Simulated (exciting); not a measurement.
# SiTe2 (P-3m1) in exciting: further runs

One crystal, SiTe2, is run at these levels: acPBE, XPBE, optB88 exchange with PBE correlation+D2; tasks: density of states, band structure.

Program: exciting sodium. These are calculated values, not measurements. Logs are shortened: lines on timing, memory, paths and dates and some standing lists are left out, and cuts for length are marked.

## Step 1: The structure

It takes space group P-3m1 (No. 164, trigonal). Conventional cell: a = 3.800 Å, b = 3.800 Å, c = 7.079 Å, α = 90.00°, β = 90.00°, γ = 120.00°. Te (site symmetry 3m) has 3 Si at 2.72 Å as nearest neighbours. Si (site symmetry -3m) has 6 Te at 2.72 Å as nearest neighbours.

The cell comes from a database or a generator and needn't be the stable form of this composition.

## Step 2: Density of states, acPBE, collinear spin, ferromagnetic start

The input, input.xml:

```xml
<input>
  <title>SiTe2</title>
  <structure speciespath="./" tshift="false">
    <crystal scale="7.1818481484">
      <basevect>0.000000000000 1.000000000000 0.000000000000</basevect>
      <basevect>-0.866025403774 -0.499999999987 0.000000000000</basevect>
      <basevect>0.000000000000 0.000000000000 1.862686906231</basevect>
    </crystal>
    <species speciesfile="Te.xml" rmt="2.3">
      <atom coord="0.666666666700 0.333333333300 0.226591600000" bfcmt="0 0 -8"/>
      <atom coord="0.333333333300 0.666666666700 0.773408400000" bfcmt="0 0 -8"/>
    </species>
    <species speciesfile="Si.xml" rmt="2">
      <atom coord="0.000000000000 0.000000000000 0.000000000000" bfcmt="0 0 0"/>
    </species>
  </structure>
  <groundstate do="fromscratch" ngridk="4 4 3" rgkmax="6.8" gmaxvr="14" lmaxapw="10" lmaxmat="10" lmaxvr="8" xctype="GGA_AC_PBE" stype="Fermi Dirac" swidth="0.00036749" nempty="24" ValenceRelativity="iora*" epsengy="1e-05" epspot="1e-05" maxscl="90" outputlevel="normal">
    <spin reducebf="0.5" fixspin="total FSM" momfix="0 0 0"/>
  </groundstate>
  <properties>
    <dos nwdos="200" winddos="-0.6 0.5" inttype="tetra" ngrdos="100" nsmdos="0" lmirep="true"/>
  </properties>
</input>
```

Potentials or basis: all-electron LAPW+lo, shipped species files, valence relativity iora*.

The run is started by

```
> OMP_NUM_THREADS=1 exciting_smp
```

INFO.OUT:

```text
================================================================================
EXCITING SODIUM started
All units are atomic (Hartree, Bohr, etc.)
================================================================================

********************************************************************************
* Ground-state run starting from atomic densities                              *
********************************************************************************

++++++++++++++++++++++++++++++++++++++++++++++++++++++++++++++++++++++++++++++++
+ Starting initialization                                                      +
++++++++++++++++++++++++++++++++++++++++++++++++++++++++++++++++++++++++++++++++

 Lattice vectors (cartesian) :
      0.0000000000      7.1818481484      0.0000000000
     -6.2196629426     -3.5909240741      0.0000000000
      0.0000000000      0.0000000000     13.3775345086

 Reciprocal lattice vectors (cartesian) :
     -0.5051065761      0.8748702531      0.0000000000
     -1.0102131523      0.0000000000      0.0000000000
      0.0000000000     -0.0000000000      0.4696818613

 Unit cell volume                           :     597.5567384244
 Brillouin zone volume                      :       0.4151073823

 Species :    1 (Te)
     parameters loaded from                 :    Te.xml
     name                                   :    tellurium
     nuclear charge                         :     -52.00000000
     electronic charge                      :      52.00000000
     atomic mass                            :  232600.57070000
     muffin-tin radius                      :       2.30000000
     # of radial points in muffin-tin       :     400

     atomic positions (lattice) :
       1 :   0.66666667  0.33333333  0.22659160
       2 :   0.33333333  0.66666667  0.77340840

     magnetic fields (cartesian) :
       1 :   0.00000000  0.00000000 -8.00000000
       2 :   0.00000000  0.00000000 -8.00000000

 Species :    2 (Si)
     parameters loaded from                 :    Si.xml
     name                                   :    silicon
     nuclear charge                         :     -14.00000000
     electronic charge                      :      14.00000000
     atomic mass                            :   51196.73454000
     muffin-tin radius                      :       2.00000000
     # of radial points in muffin-tin       :     300

     atomic positions (lattice) :
       1 :   0.00000000  0.00000000  0.00000000

     magnetic fields (cartesian) :
       1 :   0.00000000  0.00000000  0.00000000

 Total number of atoms per unit cell        :       3

 Spin treatment                             :    spin-polarised
 Global magnetic field (cartesian) :        0.00000000   0.00000000   0.00000000
 collinear magnetisation in z-direction
 fixed spin moment (FSM) calculation
     fixed total spin moment (cartesian) :       0.00000000      0.00000000      0.00000000

 Number of Bravais lattice symmetries       :      24
 Number of crystal symmetries               :      12

 k-point grid                               :       4    4    3
 Total number of k-points                   :       9
 k-point set is reduced with crystal symmetries

 R^MT_min * |G+k|_max (rgkmax)              :       6.80000000
 Species with R^MT_min                      :       2 (Si)
 Maximum |G+k| for APW functions            :       3.40000000
 Maximum |G| for potential and density      :      14.00000000

 G-vector grid sizes                        :      36    36    60
 Total number of G-vectors                  :   27581

 Maximum angular momentum used for
     APW functions                          :      10
     computing H and O matrix elements      :      10
     potential and density                  :       8
     inner part of muffin-tin               :       2

 Total nuclear charge                       :    -118.00000000
 Total electronic charge                    :     118.00000000
 Total core charge                          :      82.00000000
[... 44 lines left out ...]
 _______________________________________________________________
 Fermi energy                               :         0.18795053
 Kinetic energy                             :     14668.83338248
 Coulomb energy                             :    -28179.40890413
 Exchange energy                            :      -369.14076553
 Correlation energy                         :        -6.42309384
 No external B-field energy in total energy

 DOS at Fermi energy (states/Ha/cell)       :       158.61237468

 Electron charges :
     core                                   :        82.00000000
     core leakage                           :         0.00784778
     valence                                :        36.00000000
     interstitial                           :         8.34441358
     charge in muffin-tin spheres :
                  atom     1    Te          :        49.01718250
                  atom     2    Te          :        49.01718250
                  atom     3    Si          :        11.62122142
     total charge in muffin-tins            :       109.65558642
     total charge                           :       118.00000000
[... 370 lines left out ...]
 Moments :
     interstitial                           :         0.00002622
     moment in muffin-tin spheres :
                  atom     1    Te          :         0.00001068
                  atom     2    Te          :         0.00001068
                  atom     3    Si          :         0.00000424
     total moment in muffin-tins            :         0.00002559
     total moment                           :         0.00005181

 FSM global effective field       :    -0.00000056

 RMS change in effective potential (target) :  0.446153E-06  ( 0.100000E-04)
 Absolute change in total energy   (target) :  0.194738E-05  ( 0.100000E-04)
 Charge distance                   (target) :  0.101167E-08  ( 0.100000E-04)

++++++++++++++++++++++++++++++++++++++++++++++++++++++++++++++++++++++++++++++++
| Convergency criteria checked for the last 2 iterations                       +
| Convergence targets achieved. Performing final SCF iteration                 +
++++++++++++++++++++++++++++++++++++++++++++++++++++++++++++++++++++++++++++++++
 Total energy                               :    -13886.13945107
 _______________________________________________________________
 Fermi energy                               :         0.18795044
 Kinetic energy                             :     14668.83333827
 Coulomb energy                             :    -28179.40892872
 Exchange energy                            :      -369.14076675
 Correlation energy                         :        -6.42309388
 No external B-field energy in total energy

 DOS at Fermi energy (states/Ha/cell)       :       158.61825587

 Electron charges :
     core                                   :        82.00000000
     core leakage                           :         0.00784778
     valence                                :        36.00000000
     interstitial                           :         8.34441294
     charge in muffin-tin spheres :
                  atom     1    Te          :        49.01718232
                  atom     2    Te          :        49.01718232
                  atom     3    Si          :        11.62122242
     total charge in muffin-tins            :       109.65558706
     total charge                           :       118.00000000

 Moments :
     interstitial                           :         0.00003693
     moment in muffin-tin spheres :
                  atom     1    Te          :         0.00001888
                  atom     2    Te          :         0.00001888
                  atom     3    Si          :         0.00000260
     total moment in muffin-tins            :         0.00004036
     total moment                           :         0.00007729

 FSM global effective field       :     0.00000021

++++++++++++++++++++++++++++++++++++++++++++++++++++++++++++++++++++++++++++++++
+ Self-consistent loop stopped                                                 +
++++++++++++++++++++++++++++++++++++++++++++++++++++++++++++++++++++++++++++++++
 STATE.OUT is written

********************************************************************************
* Groundstate module stopped                                                   *
********************************************************************************

--------------------------------------------------------------------------------
- CAUTION! Warnings have been written in file WARNING.OUT !                    -
--------------------------------------------------------------------------------
================================================================================
| EXCITING SODIUM stopped                                                      =
================================================================================
```

Run time: 8.8 min. Hardware: 1 thread of Arm Neoverse V1, shared host; peak memory 0.24 GiB.

What came out:

```
Net moment                                        : 0.00 μB per cell
All electrons inside the program's atomic spheres : Te 49.02; Si 11.62 (radii Te 2.3, Si 2.0 bohr)
```

Caveat: the k mesh is coarse (spacing up to 0.48 Å⁻¹), so the values aren't converged; energies at fixed moment are off by some hundredths of an eV in this version, so none is listed; the total moment is fixed, so each spin has its own Fermi level. The run has no spin-orbit coupling, so splittings on Te are missing.

## Step 3: Band structure, XPBE (volume scaled by 0.88)

The input, run_exciting.py:

```python
import subprocess
import xml.etree.ElementTree as ET
from ase.io import read
from ase.units import Bohr

atoms = read("SiTe2.cif")
import spglib
from ase import Atoms
cell, positions, numbers = spglib.find_primitive((atoms.cell[:], atoms.get_scaled_positions(), atoms.numbers), symprec=1e-5)
atoms = Atoms(numbers, cell=cell, scaled_positions=positions, pbc=True)
rmt = {'Te': 2.3, 'Si': 2.0}  # bohr
tasks = """
<groundstate do="fromscratch" ngridk="7 7 3" rgkmax="6.8" gmaxvr="14" lmaxapw="10" lmaxmat="10" lmaxvr="8" stype="Gaussian" swidth="0.00183747" nempty="12" ValenceRelativity="iora*" epsengy="1e-05" epspot="1e-05" maxscl="60" outputlevel="normal">
  <libxc exchange="XC_GGA_X_XPBE" correlation="XC_GGA_C_XPBE"/>
</groundstate>
<properties>
  <bandstructure>
    <plot1d>
      <path steps="60">
        <point coord="0 0 0" label="G"/>
        <point coord="0.5 0 0" label="M"/>
        <point coord="0.3333333333 0.3333333333 0" label="K"/>
        <point coord="0 0 0" label="G"/>
        <point coord="0 0 0.5" label="A"/>
        <point coord="0.5 0 0.5" label="L"/>
        <point coord="0.3333333333 0.3333333333 0.5" label="H"/>
        <point coord="0 0 0.5" label="A" breakafter="true"/>
        <point coord="0.5 0 0.5" label="L"/>
        <point coord="0.5 0 0" label="M" breakafter="true"/>
        <point coord="0.3333333333 0.3333333333 0" label="K"/>
        <point coord="0.3333333333 0.3333333333 0.5" label="H"/>
      </path>
    </plot1d>
  </bandstructure>
</properties>
"""

root = ET.Element("input")
ET.SubElement(root, "title").text = "SiTe2"
structure = ET.SubElement(root, "structure", speciespath="./", tshift="false")
crystal = ET.SubElement(structure, "crystal", scale="1.0")
for vector in atoms.cell / Bohr:
    ET.SubElement(crystal, "basevect").text = " ".join(f"{x:.12f}" for x in vector)
symbols = atoms.get_chemical_symbols()
for element in dict.fromkeys(symbols):
    species = ET.SubElement(structure, "species", speciesfile=element + ".xml", rmt=str(rmt[element]))
    for symbol, position in zip(symbols, atoms.get_scaled_positions(wrap=False)):
        if symbol == element:
            ET.SubElement(species, "atom", coord=" ".join(f"{x:.12f}" for x in position))
root.extend(ET.fromstring("<tasks>" + tasks + "</tasks>"))
ET.indent(root)
ET.ElementTree(root).write("input.xml")
subprocess.run(["exciting_smp"], check=True)
```

The input, SiTe2.cif:

```cif
data_SiTe2
_cell_length_a 3.64192984
_cell_length_b 3.64192984
_cell_length_c 6.78377503
_cell_angle_alpha 90.00000000
_cell_angle_beta 90.00000000
_cell_angle_gamma 120.00000000
_space_group_name_H-M_alt 'P-3m1'
_space_group_name_Hall '-P 3 2"'
_space_group_IT_number 164
loop_
_space_group_symop_operation_xyz
'x,y,z'
'-x,-y,-z'
'-y,x-y,z'
'y,-x+y,-z'
'-x+y,-x,z'
'x-y,x,-z'
'y,x,-z'
'-y,-x,z'
'x-y,-y,-z'
'-x+y,y,z'
'-x,-x+y,-z'
'x,x-y,z'
loop_
_atom_site_label
_atom_site_type_symbol
_atom_site_symmetry_multiplicity
_atom_site_Wyckoff_symbol
_atom_site_fract_x
_atom_site_fract_y
_atom_site_fract_z
_atom_site_occupancy
Te1 Te 2 d 0.6666666667 0.3333333333 0.2265916000 1
Si1 Si 1 a 0.0000000000 0.0000000000 0.0000000000 1
```

Potentials or basis: all-electron LAPW+lo, shipped species files, valence relativity iora*.

The run is started by

```
> OMP_NUM_THREADS=1 python run_exciting.py
```

Wall time 1.8 min (1 thread of Arm Neoverse V1, shared host); peak memory 0.18 GiB.

It converged, with:

| Item | Value |
| --- | --- |
| All electrons inside the program's atomic spheres | Te 49.08; Si 11.71 (radii Te 2.3, Si 2.0 bohr) |

Levels at the corners of the path, in eV from the Fermi level:
```csv
point,band 16,band 17,band 18,band 19,band 20,band 21
Γ,-0.78,-0.17,-0.17,1.67,3.48,3.58
M,-3.35,-2.10,-0.59,-0.31,2.94,3.77
K,-4.95,-2.12,-2.12,0.30,5.25,5.25
Γ,-0.78,-0.17,-0.17,1.67,3.48,3.58
A,-0.80,-0.11,-0.11,2.27,3.38,3.41
L,-2.97,-1.53,-0.79,-0.75,2.51,3.13
H,-5.10,-1.27,-1.27,1.22,3.48,3.48
A,-0.80,-0.11,-0.11,2.27,3.38,3.41
L,-2.97,-1.53,-0.79,-0.75,2.51,3.13
M,-3.35,-2.10,-0.59,-0.31,2.94,3.77
K,-4.95,-2.12,-2.12,0.30,5.25,5.25
H,-5.10,-1.27,-1.27,1.22,3.48,3.48
```

Caveat: spin-orbit coupling is left out, which moves the levels of the heavy elements.

## Step 4: Band structure, optB88 exchange with PBE correlation+D2 (volume scaled by 1.04)

The input, input.xml:

```xml
<input>
  <title>SiTe2</title>
  <structure speciespath="./" tshift="false" cartesian="true">
    <crystal scale="7.2763569883">
      <basevect>0.999999999999 0.000000000000 0.000000000000</basevect>
      <basevect>-0.500000000000 0.866025403789 0.000000000000</basevect>
      <basevect>0.000000000000 0.000000000000 1.862686906242</basevect>
    </crystal>
    <species speciesfile="Te.xml" rmt="2.3">
      <atom coord="3.638178494511 2.100503332760 3.071126219422"/>
      <atom coord="-0.000000000364 4.201006666149 10.482448667828"/>
    </species>
    <species speciesfile="Si.xml" rmt="2">
      <atom coord="0.000000000000 0.000000000000 0.000000000000"/>
    </species>
  </structure>
  <groundstate do="fromscratch" ngridk="7 7 3" rgkmax="6.8" gmaxvr="14" lmaxapw="10" lmaxmat="10" lmaxvr="8" stype="Methfessel-Paxton 1" swidth="0.00099958" nempty="12" ValenceRelativity="iora*" epsengy="1e-05" epspot="1e-05" maxscl="60" outputlevel="normal">
    <libxc exchange="XC_GGA_X_OPTB88_VDW" correlation="XC_GGA_C_PBE"/>
  </groundstate>
  <properties>
    <bandstructure>
      <plot1d>
        <path steps="60">
          <point coord="0 0 0" label="G"/>
          <point coord="0.5 0 0" label="M"/>
          <point coord="0.3333333333 0.3333333333 0" label="K"/>
          <point coord="0 0 0" label="G"/>
          <point coord="0 0 0.5" label="A"/>
          <point coord="0.5 0 0.5" label="L"/>
          <point coord="0.3333333333 0.3333333333 0.5" label="H"/>
          <point coord="0 0 0.5" label="A" breakafter="true"/>
          <point coord="0.5 0 0.5" label="L"/>
          <point coord="0.5 0 0" label="M" breakafter="true"/>
          <point coord="0.3333333333 0.3333333333 0" label="K"/>
          <point coord="0.3333333333 0.3333333333 0.5" label="H"/>
        </path>
      </plot1d>
    </bandstructure>
    <chargedensityplot>
      <plot3d>
        <box grid="20 20 36">
          <origin coord="0 0 0"/>
          <point coord="1 0 0"/>
          <point coord="0 1 0"/>
          <point coord="0 0 1"/>
        </box>
      </plot3d>
    </chargedensityplot>
    <elfplot>
      <plot3d>
        <box grid="20 20 36">
          <origin coord="0 0 0"/>
          <point coord="1 0 0"/>
          <point coord="0 1 0"/>
          <point coord="0 0 1"/>
        </box>
      </plot3d>
    </elfplot>
    <exccplot>
      <plot3d>
        <box grid="20 20 36">
          <origin coord="0 0 0"/>
          <point coord="1 0 0"/>
          <point coord="0 1 0"/>
          <point coord="0 0 1"/>
        </box>
      </plot3d>
    </exccplot>
    <DFTD2/>
  </properties>
</input>
```

The run is started by

```
> OMP_NUM_THREADS=1 exciting_smp
```

It took 3.1 min on 1 thread of Arm Neoverse V1, shared host; peak memory 0.2 GiB.

The run converged. Its results:

| Quantity | Value |
| --- | --- |
| Band gap on the k mesh | none (metal or under the smearing width) |
| All electrons inside the program's atomic spheres | Te 49.00; Si 11.58 (radii Te 2.3, Si 2.0 bohr) |
| Dispersion energy per atom | -0.291 eV |

Levels at the corners of the path, in eV from the Fermi level:
| point | band 15 | band 16 | band 17 | band 18 | band 19 | band 20 | band 21 | band 22 |
| --- | --- | --- | --- | --- | --- | --- | --- | --- |
| Γ | -0.69 | -0.69 | -0.16 | -0.16 | 0.68 | 2.90 | 3.13 | 3.13 |
| M | -3.16 | -2.78 | -1.72 | -0.52 | -0.24 | 2.74 | 3.92 | 4.07 |
| K | -4.27 | -4.11 | -1.71 | -1.71 | 0.27 | 4.67 | 4.67 | 5.15 |
| Γ | -0.69 | -0.69 | -0.16 | -0.16 | 0.68 | 2.90 | 3.13 | 3.13 |
| A | -0.70 | -0.70 | -0.11 | -0.11 | 1.46 | 2.71 | 3.02 | 3.02 |
| L | -2.74 | -2.65 | -1.22 | -0.75 | -0.67 | 2.67 | 3.62 | 3.83 |
| H | -4.48 | -4.23 | -1.08 | -1.08 | 0.88 | 3.36 | 3.36 | 3.91 |
| A | -0.70 | -0.70 | -0.11 | -0.11 | 1.46 | 2.71 | 3.02 | 3.02 |
| L | -2.74 | -2.65 | -1.22 | -0.75 | -0.67 | 2.67 | 3.62 | 3.83 |
| M | -3.16 | -2.78 | -1.72 | -0.52 | -0.24 | 2.74 | 3.92 | 4.07 |
| K | -4.27 | -4.11 | -1.71 | -1.71 | 0.27 | 4.67 | 4.67 | 5.15 |
| H | -4.48 | -4.23 | -1.08 | -1.08 | 0.88 | 3.36 | 3.36 | 3.91 |

Caveat: the dispersion energy is computed afterwards and isn't part of the total energy; spin-orbit coupling is left out, which moves the levels of the heavy elements.
